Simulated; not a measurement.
# Li3Sb: a single-point run

Aim: a sound single-point run of Li3Sb. The structure is shown as the input types it.

Computed with an electronic-structure code (density functional or hybrid calculation with the settings of its input, plane waves (as first typed), unless a step's input says otherwise).

2 further runs of the same task are left out: 1 for a known fault of the program, 1 that didn't finish.

## 1. The structure to begin with

Symmetry: Fm-3m, No. 225, cubic system. Conventional cell: a = 6.543 Å, b = 6.543 Å, c = 6.543 Å, α = 90.00°, β = 90.00°, γ = 90.00°. Li (site symmetry -43m) is surrounded by 4 Li at 2.83 Å and 4 Sb at 2.83 Å. Li (site symmetry m-3m) is surrounded by 8 Li at 2.83 Å. Sb (site symmetry m-3m) has 8 Li at 2.83 Å as nearest neighbours.

Coordinates:

```cif
data_structure
_symmetry_space_group_name_H-M 'Fm-3m'
_symmetry_Int_Tables_number 225
_cell_length_a 6.5429
_cell_length_b 6.5429
_cell_length_c 6.5429
_cell_angle_alpha 90.000
_cell_angle_beta 90.000
_cell_angle_gamma 90.000
_cell_volume 280.10
loop_
_atom_site_label
_atom_site_type_symbol
_atom_site_symmetry_multiplicity
_atom_site_Wyckoff_symbol
_atom_site_fract_x
_atom_site_fract_y
_atom_site_fract_z
_atom_site_occupancy
Li1 Li 8 c 0.25000 0.75000 0.75000 1
Li2 Li 4 b 0.50000 0.00000 0.00000 1
Sb1 Sb 4 a 0.00000 0.00000 0.00000 1
```

## 2. The calculation

input.yaml reads:

```yaml
crystal:
  lattice:
    - [0.0, 3.271463339, 3.271463339]
    - [3.271463339, 0.0, 3.271463339]
    - [3.271463339, 3.271463339, 0.0]
  atoms:
    - { symbol: Li, position: [0.25, 0.25, 0.25] }
    - { symbol: Li, position: [0.75, 0.75, 0.75] }
    - { symbol: Li, position: [0.5, 0.5, 0.5] }
    - { symbol: Sb, position: [0.0, 0.0, 0.0] }
kpoints:
  mp_grid: { grid: [6, 6, 6] }
hamiltonian:
  xc: pbesol
scf:
  occupations: { method: methfessel_paxton, width: 1.5 }
  n_extra_bands: 5
output:
  forces: true
  stress: true
  eigenvalues: true
```

On the command line:

```
> dft run input.yaml --threads 4 --pin off --max-ram 3686MiB --backend cpu --events-out ev --progress --plain --runs-dir out
```

What happens when this is run?

This run ends as converged. Convergence says nothing about whether the input makes sense.

In the input, scf.occupations.method is methfessel_paxton; scf.occupations.width is 1.5. The width is far wider than usual, so occupations near the Fermi level are blurred and the entropy term grows.

Run again and compare: delete scf.occupations.width (the default then holds) and set scf.occupations.method to fixed.

Timing: of two timed runs behind this (inputs of 4 atoms), the shorter needed 0.61 s of wall time and the longer 0.7 s, on 4 threads of Arm Neoverse V1. Of these: PBEsol single point, 0.61 s. The hosts were shared with other jobs. The program was a development build.
